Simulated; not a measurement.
A first try at a small convex hull of the Zr-Al system, using the program, Python API.

Input file `zr3al_zr3al_pm_3m.vasp`:
```text
Zr3Al
1.0
   4.39170000    0.00000000    0.00000000
   0.00000000    4.39170000    0.00000000
   0.00000000    0.00000000    4.39170000
Zr Al
3 1
Direct
   0.00000000    0.50000000    0.50000000
   0.50000000    0.00000000    0.50000000
   0.50000000    0.50000000    0.00000000
   0.00000000    0.00000000    0.00000000
```

The script reads `zr3al_zral3_pm_3m.xyz`:
```text
4
Lattice="4.08195981 0.0 0.0 0.0 4.08195981 0.0 0.0 0.0 4.08195981" Properties=species:S:1:pos:R:3 pbc="T T T"
Zr    0.00000000    0.00000000    0.00000000
Al    0.00000000    2.04097990    2.04097990
Al    2.04097990    0.00000000    2.04097990
Al    2.04097990    2.04097990    0.00000000
```

Contents of `zr3al_zr.xyz`:
```text
2
Lattice="3.232 0.0 0.0 -1.616 2.7989941 0.0 0.0 0.0 5.147" Properties=species:S:1:pos:R:3 pbc="T T T"
Zr   -0.00000000    1.86599607    1.28675000
Zr    1.61600000    0.93299803    3.86025000
```

`zr3al_al.xyz`
```text
1
Lattice="0.0 2.024805 2.024805 2.024805 0.0 2.024805 2.024805 2.024805 0.0" Properties=species:S:1:pos:R:3 pbc="T T T"
Al    0.00000000    0.00000000    0.00000000
```

`zr3al.py`
```python
'''Stability of Zr-Al compounds against each other, after relaxing cells and atoms.'''

from collections import Counter

import dft
from ase.io import read
import numpy as np
from scipy.spatial import ConvexHull

FUNCTIONAL = 'pbe'
CUTOFF_EV = 470
K_SPACING = 0.27
SMEARING = 'fermi_dirac'
WIDTH_EV = 0.1
BETA = 1.5
MAX_ITERATIONS = 75


def run_phase(name, crystal):
    calc = (
        crystal.calculation()
        .functional(FUNCTIONAL)
        .basis(CUTOFF_EV)
        .kpoints(spacing=K_SPACING)
        .occupations(SMEARING, width=WIDTH_EV)
        .mixing('anderson', beta=BETA, ndim=1)
        .scf(max_iterations=MAX_ITERATIONS)
    )
    calc = calc.relax(force_tolerance=0.01, max_steps=30, cell=True)
    return calc.run(threads=1)


def counts(outcome):
    return Counter(site.symbol for site in outcome.lattice.sites)

def formation_energy(outcome, mu):
    n = counts(outcome)
    return (outcome.report['energy_sigma0_ev'] - sum(k * mu[element] for element, k in n.items())) / sum(n.values())

phases = {}
atoms = read('zr3al_zr3al_pm_3m.vasp', format='vasp')
zr3al_pm_3m = dft.Crystal.from_ase(atoms)
phases['Zr3Al Pm-3m'] = zr3al_pm_3m
zral3_pm_3m = dft.Crystal.from_extxyz('zr3al_zral3_pm_3m.xyz')
phases['ZrAl3 Pm-3m'] = zral3_pm_3m
zr = dft.Crystal.from_extxyz('zr3al_zr.xyz')
phases['Zr'] = zr
al = dft.Crystal.from_extxyz('zr3al_al.xyz')
phases['Al'] = al

done = {name: run_phase(name, crystal) for name, crystal in phases.items()}

# energy of one atom in its reference phase
references = {'Zr': 'Zr', 'Al': 'Al'}
mu = {element: done[name].report['energy_sigma0_ev'] / len(done[name].lattice.sites) for element, name in references.items()}
points = sorted((counts(o)['Al'] / len(o.lattice.sites), formation_energy(o, mu), name) for name, o in done.items())

xy = np.array([(x, e) for x, e, _ in points] + [(0.5, 10.0)])
hull = sorted(tuple(xy[i]) for i in ConvexHull(xy).vertices if xy[i, 1] < 5)
rows = [(name, x, e, e - np.interp(x, *zip(*hull))) for x, e, name in points]
print('| phase | x(Al) | E_form (eV/atom) | above hull (eV/atom) |')
print('| --- | --- | --- | --- |')
for row in rows:
    print(f'| {row[0]} | {row[1]:.3f} | {row[2]:.4f} | {row[3]:.4f} |')
print('on the hull of these phases:', ', '.join(row[0] for row in rows if row[3] < 1e-6))
```

Output of `python zr3al.py`:
```text
Traceback (most recent call last):
  File "zr3al.py", line 51, in <module>
    done = {name: run_phase(name, crystal) for name, crystal in phases.items()}
                  ~~~~~~~~~^^^^^^^^^^^^^^^
  File "zr3al.py", line 30, in run_phase
    return calc.run(threads=1)
           ~~~~~~~~^^^^^^^^^^^
  ...
dft.RefusalError: invalid value for `scf.mixing.beta`: must be finite and in (0, 1]; got 1.5
```
(Library frames cut from the traceback.)

What is wrong, and how is it mended?

The fault: the mixing step is too large. Mended:

```diff
--- before
+++ after
@@ -11,2 +11,3 @@
 CUTOFF_EV = 470
+MAX_ITERATIONS = 75
 K_SPACING = 0.27
@@ -14,4 +15,2 @@
 WIDTH_EV = 0.1
-BETA = 1.5
-MAX_ITERATIONS = 75
 
@@ -23,6 +22,5 @@
         .basis(CUTOFF_EV)
+        .scf(max_iterations=MAX_ITERATIONS)
         .kpoints(spacing=K_SPACING)
         .occupations(SMEARING, width=WIDTH_EV)
-        .mixing('anderson', beta=BETA, ndim=1)
-        .scf(max_iterations=MAX_ITERATIONS)
     )
```

The mended script runs so:

`python zr3al.py` gives:
```text
| phase | x(Al) | E_form (eV/atom) | above hull (eV/atom) |
| --- | --- | --- | --- |
| Zr | 0.000 | 0.0000 | 0.0000 |
| Zr3Al Pm-3m | 0.250 | -0.2997 | 0.0000 |
| ZrAl3 Pm-3m | 0.750 | -0.4815 | 0.0000 |
| Al | 1.000 | 0.0000 | 0.0000 |
on the hull of these phases: Zr, Zr3Al Pm-3m, ZrAl3 Pm-3m, Al
```

Reading the output:
- For the metals among these phases the mesh is modest: differences between phases can be off by up to 40 meV an atom.
- The cells come from databases of deposited and of computed structures, and not all need be stable phases.
- Differences under about 40 meV an atom lie within the error of mesh and functional, so such verdicts may flip; only the cells listed enter the hull.
- Finished in 46 s on 1 thread of Arm Neoverse N1 (shared host), peak memory 0.48 GiB.

(Lines on the test bed's own set-up are left out of the output.)
